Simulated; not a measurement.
# Clamped-ion strain scan in Ga2O3

Level of theory: DFT PBE, scalar-relativistic, plane waves, PAW. Settings: plane waves to 420 eV, k-mesh 6×6×6 (Γ-centred), Gaussian smearing 0.05 eV. No spin polarisation. Energies are free energies at this smearing, counted from the undisturbed cell; pressure is positive in compression.

The undisturbed cell (relaxed at this level; this form isn't the usual structure):

```
Ga O
1.0
     2.52872    1.45996    4.54104
    -2.52872    1.45996    4.54104
     0.00000   -2.91992    4.54104
Ga O
4 6
Direct
  0.35587 0.35587 0.35587
  0.14413 0.14413 0.14413
  0.64413 0.64413 0.64413
  0.85587 0.85587 0.85587
  0.55317 0.94683 0.25000
  0.25000 0.55317 0.94683
  0.94683 0.25000 0.55317
  0.44683 0.05317 0.75000
  0.75000 0.44683 0.05317
  0.05317 0.75000 0.44683
```

The cell is strained by ε times the Voigt pattern (0, 0, 0, 1, 0, 0) (xx, yy, zz, yz, xz, xy; engineering shear) with fractional coordinates fixed.

```csv
ε,ΔE (meV/atom)
-0.0600,10.2
-0.0450,5.7
-0.0300,2.5
-0.0150,0.6
0.0000,0.0
0.0150,0.6
0.0300,2.5
0.0450,5.6
0.0525,7.6
0.0600,9.9
```

Question: Predict the stress summed along the pattern (GPa, tension positive) at each point.

Answer:
```tsv
ε	stress summed along the pattern (GPa, tension positive)
-0.0600	-5.45
-0.0450	-4.06
-0.0300	-2.68
-0.0150	-1.33
0.0000	0.00
0.0150	1.32
0.0300	2.63
0.0450	3.93
0.0525	4.58
0.0600	5.24
```

Run times: 10 of the runs behind this (PBE single point; inputs of 10 atoms) took 6.6 to 24 s of wall time each (median 22 s), on 2 threads of Arm Neoverse V2 or Intel Xeon at 2.5 GHz (Skylake/Cascade Lake). Launch command: `dft run input.yaml --threads 2 --pin off --max-ram 5120MiB --backend cpu --events-out ev --progress --plain --runs-dir out`. The hosts were shared, and the program was a development build.
